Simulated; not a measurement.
The same calculation of Nb2N, space group P-3m1 as a Python script and as an input file (Python API).

`nb2n_fermi.py`
```python
# -*- coding: utf-8 -*-
"""Fermi surface readings for Nb2N."""

from dataclasses import dataclass
import warnings

import dft
from pymatgen.core import Lattice, Structure
from pymatgen.io.ase import AseAtomsAdaptor


@dataclass
class Settings:
    xc: str = "LDA"
    kmesh: tuple[int, ...] = (8, 8, 5)
    smearing: str = "Marzari-Vanderbilt"
    smearing_width: float = 0.15


settings = Settings()


def main():
    warnings.simplefilter("ignore", dft.DeckWarning)

    pmg_structure = Structure(
        Lattice([[3.15742, 0.0, 0.0], [-1.57871, 2.734406, 0.0], [0.0, 0.0, 4.856693]]),
        ["Nb", "Nb", "N"],
        [
            [2 / 3, 1 / 3, 0.25242],
            [1 / 3, 2 / 3, 0.74758],
            [0.0, 0.0, 0.5],
        ],
    )
    structure = dft.Crystal.from_ase(AseAtomsAdaptor.get_atoms(pmg_structure))

    model = structure.calculation()
    model = model.functional(settings.xc)
    model = model.pseudopotentials("paw").kpoints(*settings.kmesh)
    model = model.occupations(settings.smearing, width=settings.smearing_width)
    model = model.eigenstates(nscf_kmesh=(12, 12, 6), level_slopes=True)
    surface = model.run().fermi_surface().to_plain()
    for way, reading in surface.items():
        if reading:
            rho_lambda = [f"{v:.3e}" for v in reading["resistivity_times_mean_free_path_ohm_m2"]]
            print(f"{way:24s} area {reading['spin_summed_area_per_ang2']:8.3f} 1/A^2  rho*lambda (ohm m^2) {rho_lambda}")


if __name__ == "__main__":
    main()
```

```console
$ python nb2n_fermi.py
by_tetrahedra            area   28.022 1/A^2  rho*lambda (ohm m^2) ['1.125e-15', '1.125e-15', '1.029e-15']
by_slopes                area   26.254 1/A^2  rho*lambda (ohm m^2) ['1.247e-15', '1.247e-15', '1.029e-15']
on_every_second_point    area   26.693 1/A^2  rho*lambda (ohm m^2) ['1.236e-15', '1.236e-15', '9.992e-16']
```

`input.yaml`:
```yaml
crystal:
  lattice:
    - [3.15742, 0.0, 0.0]
    - [-1.57871, 2.734406, 0.0]
    - [0.0, 0.0, 4.856693]
  atoms:
    - { symbol: Nb, position: [0.6666666666666666, 0.3333333333333333, 0.25242] }
    - { symbol: Nb, position: [0.3333333333333333, 0.6666666666666666, 0.74758] }
    - { symbol: "N", position: [0.0, 0.0, 0.5] }
kpoints:
  mp_grid:
    grid: [8, 8, 5]
hamiltonian:
  xc: lda
  pseudopotentials:
    kind: paw
scf:
  occupations:
    method: cold
    width: 0.15
output:
  eigenstates:
    nscf_kmesh:
      grid: [12, 12, 6]
    de_dk: true
```

Caveats:
- The settings weren't tested for convergence.
- Spin is left out of this run.
- The mesh is modest for a metal, so energies can be off by several to tens of meV an atom and pressures by half a GPa or more; differences at equal mesh fare better.
- The structure comes from a database of computed cells and needn't be a stable or known phase.
- Hardware and time: 4.7 s on 1 thread of Arm Neoverse V2, on a shared host, peak memory 0.42 GiB.
